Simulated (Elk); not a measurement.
# YTl: how far the settings move the result

How much does the result for YTl hang on the settings? Changed: mixtype 1, nxlo 2, nrmtscf 1. Methods of the runs shown: Elk.

Program: Elk 11.2.3 with local patches. Level of theory: DFT, PBE, all-electron APW+lo, Dirac cores, scalar-relativistic bands. These are calculated values, not measurements.

### Step 1. The starting structure

Symmetry: Pm-3m, No. 221, cubic system. The conventional cell has a = 3.751 Å, b = 3.751 Å, c = 3.751 Å, α = 90.00°, β = 90.00°, γ = 90.00°. Y (site symmetry m-3m) has 8 Tl at 3.25 Å as nearest neighbours. Tl (site symmetry m-3m) has 8 Y at 3.25 Å as nearest neighbours.

As a file:

```
Y Tl
1.0
     0.00000    3.75100    3.75100
     3.75100    0.00000    3.75100
     3.75100    3.75100    0.00000
Y Tl
2 2
Direct
  0.25000 0.25000 0.25000
  0.75000 0.75000 0.75000
  0.00000 0.00000 0.00000
  0.50000 0.50000 0.50000
```

Elk's input and logs are in atomic units (hartree, bohr).

Atoms are numbered in the order of the input: Y1, Y2, Tl3, Tl4.

### Step 2. Reference

Input file elk.in:

```
tasks
  0

xctype
  20

rgkmax
  7.0

gmaxvr
  12.0

lmaxapw
  8

lmaxo
  6

lmaxi
  3

nrmtscf
  1.5

nempty
  5

epspot
  1e-06

epsengy
  1e-05

maxscl
  120

lradstp
  4

swidth
  0.003

sppath
  './'

avec
  0.00000000000 7.08836269347 7.08836269347
  7.08836269347 0.00000000000 7.08836269347
  7.08836269347 7.08836269347 0.00000000000

atoms
  2
  'Y.in'
  2
  0.250000000000 0.250000000000 0.250000000000   0.000 0.000 0.000
  0.750000000000 0.750000000000 0.750000000000   0.000 0.000 0.000
  'Tl.in'
  2
  0.000000000000 0.000000000000 0.000000000000   0.000 0.000 0.000
  0.500000000000 0.500000000000 0.500000000000   0.000 0.000 0.000

ngridk
  6 6 6
```

The species files are Elk's own, with the muffin-tin radius (rmt) typed in their fifth line:

```
Y.in: 0.320256E-06    2.8000    59.8285    600    : rminsp, rmt, rmaxsp, nrmt
Tl.in: 0.222222E-06    3.0200    52.0168    700    : rminsp, rmt, rmaxsp, nrmt
```

Command:

```
$ OMP_NUM_THREADS=1 elk
```

From INFO.OUT, the last loop alone:

```text
┌──────────────────┐
│ Loop number : 17 │
└──────────────────┘

Energies :
 Fermi                       :     0.24942230055071
 sum of occupied eigenvalues :     -29052.313883256
 electron kinetic            :      54015.775534501
 core electron kinetic       :      53440.900568886
 Coulomb                     :     -100380.88491923
 Coulomb potential           :     -81782.188162783
 nuclear-nuclear             :     -3949.8077198387
 electron-nuclear            :     -111159.83584449
 Hartree                     :      14728.758645103
 Madelung                    :     -59489.790837834
 xc potential                :     -1285.9012549741
 exchange                    :     -969.57067954777
 correlation                 :     -13.933728885055
 electron entropic           :    -0.22189937999568E-02
 total energy                :     -47348.616012151

Density of states at Fermi energy :    76.49999203
 (states/Hartree/unit cell)

Estimated indirect band gap :   0.9353263571E-03
 from k-point 3 to k-point 13
Estimated direct band gap   :   0.3446394790E-02
 at k-point 13

Charges :
 core                        :    180.0000000
 valence                     :    60.00000000
 interstitial                :    4.982850365
 muffin-tins (core leakage)
  species : 1 (Y)
   atom 1                    :    37.11266885     (  0.1250662120E-05)
   atom 2                    :    37.11266885     (  0.1250662120E-05)
  species : 2 (Tl)
   atom 1                    :    80.39590596     (  0.8650239401E-05)
   atom 2                    :    80.39590596     (  0.8650239401E-05)
 total in muffin-tins        :    235.0171496
 total calculated charge     :    239.9996270
 total charge                :    240.0000000
 error                       :   0.3729566223E-03

┌──────────────────────────────┐
│ Self-consistent loop stopped │
└──────────────────────────────┘

Wrote STATE.OUT
```

It took 11 s on 1 thread of Intel Xeon 6975P-C (Granite Rapids), shared host; peak memory 0.09 GiB.

Read from it: no gap.

### Step 3. With mixtype 1, nxlo 2, nrmtscf 1

Changes to elk.in since step 2:

```diff
@@ -22,3 +22,3 @@
 nrmtscf
-  1.5
+  1
 
@@ -41,2 +41,8 @@
   0.003
+
+mixtype
+  1
+
+nxlo
+  2
```

The muffin-tin radii in the species files are as before.

Command:

```
$ OMP_NUM_THREADS=1 elk
```

Standard output:

```text
┌─────────────────────────────────┐
│ Elk code version 11.2.3 started │
└─────────────────────────────────┘

Info(readinput): the functional depends on the density's gradient
 twice the muffin-tin radial points are taken where nrmtscf is not given

┌──────────────────┐
│ Current task : 0 │
└──────────────────┘

Info(findsymcrys): atomic basis shift (lattice) :
  0.7500000000      0.7500000000      0.7500000000
See GEOMETRY.OUT for new atomic positions

┌──────────────────┐
│ Elk code stopped │
└──────────────────┘
```

INFO.OUT:

```text
┌─────────────────────────┐
│ Elk code version 11.2.3 │
└─────────────────────────┘

All units are atomic (Hartree, Bohr, etc.)

┌─────────────────────────────────────────────────┐
│ Ground-state run starting from atomic densities │
└─────────────────────────────────────────────────┘

Lattice vectors :
   0.000000000       7.088362693       7.088362693
   7.088362693       0.000000000       7.088362693
   7.088362693       7.088362693       0.000000000

Reciprocal lattice vectors :
 -0.4432042757      0.4432042757      0.4432042757
  0.4432042757     -0.4432042757      0.4432042757
  0.4432042757      0.4432042757     -0.4432042757

Unit cell volume      :    712.3079463
Brillouin zone volume :   0.3482345167

Muffin-tin inner radius fraction :   0.1000000000E-01

Nuclei treated as point charges

Species : 1 (Y)
 parameters loaded from : Y.in
 name : yttrium
 nuclear charge    :   -39.00000000
 electronic charge :    39.00000000
 atomic mass :    162065.4503
 muffin-tin radius :    2.800000000
 number of radial points in muffin-tin :    597
 inner part over the whole radius :   0.9924346740E-02
 number on inner part of muffin-tin    :    425
 approximate nuclear radius :   0.8135895711E-04
 number of mesh points to nuclear radius :    207
 atomic positions (lattice), magnetic fields (Cartesian) :
  1 :   0.00000000  0.00000000  0.00000000    0.00000000  0.00000000  0.00000000
  2 :   0.50000000  0.50000000  0.50000000    0.00000000  0.00000000  0.00000000

Species : 2 (Tl)
 parameters loaded from : Tl.in
 name : thallium
 nuclear charge    :   -81.00000000
 electronic charge :    81.00000000
 atomic mass :    372567.9643
 muffin-tin radius :    3.020000000
 number of radial points in muffin-tin :    697
 inner part over the whole radius :   0.9799855812E-02
 number on inner part of muffin-tin    :    501
 approximate nuclear radius :   0.1043008296E-03
 number of mesh points to nuclear radius :    262
 atomic positions (lattice), magnetic fields (Cartesian) :
  1 :  -0.25000000 -0.25000000 -0.25000000    0.00000000  0.00000000  0.00000000
  2 :   0.25000000  0.25000000  0.25000000    0.00000000  0.00000000  0.00000000

Total number of atoms per unit cell :    4
Total muffin-tin volume :    414.6534359
 ratio of muffin-tin to unit cell volume :   0.5821266463

Spin treatment :
 spin-unpolarised

Number of Bravais lattice symmetries :   48
Number of crystal symmetries         :   96
Crystal has inversion symmetry
Real symmetric eigensolver will be used

k-point grid :      6     6     6
k-point offset :    0.000000000       0.000000000       0.000000000
k-point set is reduced with full crystal symmetry group
Total number of k-points :       16

Muffin-tin radius times maximum |G+k| :    7.000000000
 using average radius
Maximum |G+k| for APW functions       :    2.405498282
Maximum (1/2)|G+k|²                   :    2.893210992
Maximum |G| for potential and density :    12.00000000
Constant for pseudocharge density :    9
 order of it for each species :   16  16
 order of it for pair densities of each species (exact exchange by exxq0 0: 16) :    9  10
Radial integration step length :    4

G-vector grid sizes :     40    40    40
Number of G-vectors :    20827

Maximum angular momentum used for
 APW functions            :    8
 outer part of muffin-tin :    6
 inner part of muffin-tin :    3

Total nuclear charge    :   -240.0000000
Total core charge       :    180.0000000
Total valence charge    :    60.00000000
Total excess charge     :    0.000000000
Total electronic charge :    240.0000000

Effective Wigner radius, rₛ :   0.8915026656

Number of empty states         :     20
Total number of valence states :     51
Total number of core states    :    180

Third-order local-orbitals added for an l without core states : T
Total number of local-orbitals :    124

Exchange-correlation functional :     20     0     0
 Perdew-Burke-Ernzerhof, Phys. Rev. Lett. 77, 3865 (1996)
 gradient requirement :    1
 generalised gradient approximation (GGA)

Smearing type :    3
 Fermi-Dirac
Smearing width :   0.3000000000E-02
Effective electronic temperature (K) :    947.3250744

Mixing type :    1
 Adaptive linear mixing

Kohn-Sham potential initialised from atomic data

┌──────────────────────────────┐
│ Self-consistent loop started │
└──────────────────────────────┘

┌─────────────────┐
│ Loop number : 1 │
└─────────────────┘

Energies :
 Fermi                       :     0.13412665420271
 sum of occupied eigenvalues :     -29069.023567611
 electron kinetic            :      54007.113629226
 core electron kinetic       :      53441.299296443
 Coulomb                     :     -100372.85740723
 Coulomb potential           :     -81795.419697772
 nuclear-nuclear             :     -3949.8077198387
 electron-nuclear            :     -111130.85883370
 Hartree                     :      14707.809146306
 Madelung                    :     -59475.147558348
 xc potential                :     -1280.7174990651
 exchange                    :     -969.07249783952
 correlation                 :     -13.929806972800
 electron entropic           :    -0.21271346153179E-02
 total energy                :     -47348.748209955

Density of states at Fermi energy :    71.87589915
 (states/Hartree/unit cell)

Estimated indirect band gap :   0.1264804413E-02
 from k-point 3 to k-point 3
Estimated direct band gap   :   0.1264804413E-02
 at k-point 3

Charges :
 core                        :    180.0000000
 valence                     :    60.00000000
 interstitial                :    5.185224177
 muffin-tins (core leakage)
  species : 1 (Y)
   atom 1                    :    37.13242209     ( -0.2855201437E-05)
   atom 2                    :    37.13242209     ( -0.2855201437E-05)
  species : 2 (Tl)
   atom 1                    :    80.27496582     (  0.3944951423E-05)
   atom 2                    :    80.27496582     (  0.3944951423E-05)
 total in muffin-tins        :    234.8147758
 total calculated charge     :    240.0007066
 total charge                :    240.0000000
 error                       :   0.7066431134E-03

┌─────────────────┐
│ Loop number : 2 │
└─────────────────┘

Energies :
 Fermi                       :     0.14560190387933
 sum of occupied eigenvalues :     -29069.461107582
 electron kinetic            :      54009.465287730
 core electron kinetic       :      53441.694230475
 Coulomb                     :     -100375.70757204
 Coulomb potential           :     -81792.342625135
 nuclear-nuclear             :     -3949.8077198387
 electron-nuclear            :     -111139.54905450
 Hartree                     :      14713.649202298
 Madelung                    :     -59479.536259469
 xc potential                :     -1286.5837701779
 exchange                    :     -969.21108826753
 correlation                 :     -13.931066344776
 electron entropic           :    -0.21516532376082E-02
 total energy                :     -47349.386590571

Density of states at Fermi energy :    73.15446232
 (states/Hartree/unit cell)

Estimated indirect band gap :   0.2329153555E-02
 from k-point 3 to k-point 11
Estimated direct band gap   :   0.1921604819E-01
 at k-point 10

Charges :
 core                        :    180.0000000
 valence                     :    60.00000000
 interstitial                :    5.145375926
 muffin-tins (core leakage)
  species : 1 (Y)
   atom 1                    :    37.11801399     ( -0.2862656210E-05)
   atom 2                    :    37.11801399     ( -0.2862656210E-05)
  species : 2 (Tl)
   atom 1                    :    80.30929805     (  0.3718341091E-05)
   atom 2                    :    80.30929805     (  0.3718341091E-05)
 total in muffin-tins        :    234.8546241
 total calculated charge     :    240.0006319
 total charge                :    240.0000000
 error                       :   0.6318503430E-03

RMS change in Kohn-Sham potential (target) :   0.1449734327     (  0.1000000000E-05)
Absolute change in total energy (target)   :   0.6383806159     (  0.1000000000E-04)

[... loops left out ...]

┌──────────────────┐
│ Loop number : 20 │
└──────────────────┘

Energies :
 Fermi                       :     0.24934995388126
 sum of occupied eigenvalues :     -29052.315827151
 electron kinetic            :      54015.775889866
 core electron kinetic       :      53440.907898816
 Coulomb                     :     -100380.88714833
 Coulomb potential           :     -81782.190878852
 nuclear-nuclear             :     -3949.8077198387
 electron-nuclear            :     -111159.82954610
 Hartree                     :      14728.750117611
 Madelung                    :     -59489.791708902
 xc potential                :     -1285.9008381645
 exchange                    :     -969.57034757138
 correlation                 :     -13.933781608670
 electron entropic           :    -0.22257185335278E-02
 total energy                :     -47348.617613361

Density of states at Fermi energy :    76.73667257
 (states/Hartree/unit cell)

Estimated indirect band gap :   0.1824762545E-02
 from k-point 13 to k-point 9
Estimated direct band gap   :   0.1941986019E-01
 at k-point 10

Charges :
 core                        :    180.0000000
 valence                     :    60.00000000
 interstitial                :    4.983999646
 muffin-tins (core leakage)
  species : 1 (Y)
   atom 1                    :    37.11255023     ( -0.2911101568E-05)
   atom 2                    :    37.11255023     ( -0.2911101568E-05)
  species : 2 (Tl)
   atom 1                    :    80.39544994     (  0.3106806673E-05)
   atom 2                    :    80.39544994     (  0.3106806673E-05)
 total in muffin-tins        :    235.0160004
 total calculated charge     :    239.9999086
 total charge                :    240.0000000
 error                       :   0.9136569290E-04

RMS change in Kohn-Sham potential (target) :   0.7234059733E-06 (  0.1000000000E-05)
Absolute change in total energy (target)   :   0.2930224582E-05 (  0.1000000000E-04)

Convergence targets achieved

┌──────────────────┐
│ Loop number : 21 │
└──────────────────┘

Energies :
 Fermi                       :     0.24934993949767
 sum of occupied eigenvalues :     -29052.315832818
 electron kinetic            :      54015.775890731
 core electron kinetic       :      53440.907902686
 Coulomb                     :     -100380.88715042
 Coulomb potential           :     -81782.190890985
 nuclear-nuclear             :     -3949.8077198387
 electron-nuclear            :     -111159.82953854
 Hartree                     :      14728.750107955
 Madelung                    :     -59489.791704930
 xc potential                :     -1285.9008325637
 exchange                    :     -969.57034737978
 correlation                 :     -13.933781606797
 electron entropic           :    -0.22257184113352E-02
 total energy                :     -47348.617614397

Density of states at Fermi energy :    76.73666287
 (states/Hartree/unit cell)

Estimated indirect band gap :   0.1824777066E-02
 from k-point 13 to k-point 9
Estimated direct band gap   :   0.1941986208E-01
 at k-point 10

Charges :
 core                        :    180.0000000
 valence                     :    60.00000000
 interstitial                :    4.983999735
 muffin-tins (core leakage)
  species : 1 (Y)
   atom 1                    :    37.11255032     ( -0.2911101415E-05)
   atom 2                    :    37.11255032     ( -0.2911101415E-05)
  species : 2 (Tl)
   atom 1                    :    80.39544981     (  0.3106803099E-05)
   atom 2                    :    80.39544981     (  0.3106803099E-05)
 total in muffin-tins        :    235.0160003
 total calculated charge     :    239.9999086
 total charge                :    240.0000000
 error                       :   0.9136732828E-04

┌──────────────────────────────┐
│ Self-consistent loop stopped │
└──────────────────────────────┘

Wrote STATE.OUT
```

Run time: 12 s. Hardware: 1 thread of Intel Xeon 6975P-C (Granite Rapids), shared host; peak memory 0.07 GiB.

Result: no gap.

### Step 4. Comparison

| run | total energy (Ha) | sphere charge Y1 (e) | sphere charge Tl3 (e) |
| --- | --- | --- | --- |
| reference (PBE) | -47348.6160 | 37.113 | 80.396 |
| changed (PBE) | -47348.6176 | 37.113 | 80.395 |

### Step 5. What came out

| quantity | value |
| --- | --- |
| change of total energy | -10.9 meV/atom |
| largest change of a sphere charge | under 0.001 e |
| gap | none → none |

**Reading.** The total energy moves by -10.9 meV/atom. Sphere charges move by at most 0.001 e. More than one setting changed, so the shift can have more than one cause.
